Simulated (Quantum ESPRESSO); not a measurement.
Wanted: the native input for a Quantum ESPRESSO 7.5 run.

```yaml
Task: single point
Functional: PBE
Potentials_or_basis: SSSP 1.3 efficiency PBE
Cutoff: 748 eV
Density_cutoff: 5987 eV
k_mesh: 8 × 8 × 8
Occupations: fermi-dirac, width 0.05 eV
Spin: no spin polarisation
Mixing_beta: 0.5
Most_SCF_iterations: 120
SCF_threshold: 4e-10 Ry
```

The system is Al.

```xyz
2
Lattice="0.0000 -3.1824 0.0000 -3.1824 0.0000 0.0000 0.0000 0.0000 -3.1824" Properties=species:S:1:pos:R:3 pbc="T T T"
Al   -1.7986   -2.1497   -1.7052
Al   -2.9750   -2.6239   -3.0684
```

This isn't the form of Al at room conditions, which is fcc.

The input as run:

pw.in

```
&CONTROL
  calculation = 'scf'
  prefix = 'pwscf'
  outdir = './tmp'
  pseudo_dir = './pseudo'
  tprnfor = .true.
  tstress = .true.
  disk_io = 'nowf'
/
&SYSTEM
  ibrav = 0
  nat = 2
  ntyp = 1
  ecutwfc = 55
  ecutrho = 440
  nbnd = 8
  occupations = 'smearing'
  smearing = 'fd'
  degauss = 0.00367493
/
&ELECTRONS
  conv_thr = 4d-10
  electron_maxstep = 120
  mixing_beta = 0.5
/
ATOMIC_SPECIES
Al    26.9815 Al.pbe-n-kjpaw_psl.1.0.0.UPF
CELL_PARAMETERS angstrom
   0.0000000000   -3.1824373800    0.0000000000
  -3.1824373800    0.0000000000    0.0000000000
   0.0000000000    0.0000000000   -3.1824373800
ATOMIC_POSITIONS crystal
Al     0.6754911700    0.5651724500    0.5358184800
Al     0.8245088300    0.9348275500    0.9641815200
K_POINTS automatic
8 8 8 0 0 0
```

Potentials or basis: SSSP 1.3 efficiency PBE.

The run is started by

```bash
$ OMP_NUM_THREADS=1 pw.x -in pw.in > pw.out
```

It gave:

```json
{
  "Pressure": "51.1 GPa",
  "Largest force": "12.040 eV/Å",
  "Band gap on the k mesh": "none (metal or under the smearing width)"
}
```

Caveat: the pressure on the cell as given is tens of GPa; forces of over 1 eV/Å show positions far from the minimum, so gaps and moduli don't describe the material at rest.

Wall time 52 s on 1 thread of Intel(R) Xeon(R) Platinum 8259CL CPU @ 2.50GHz (Skylake/Cascade Lake), with other jobs on the host, peak memory 0.2 GiB.
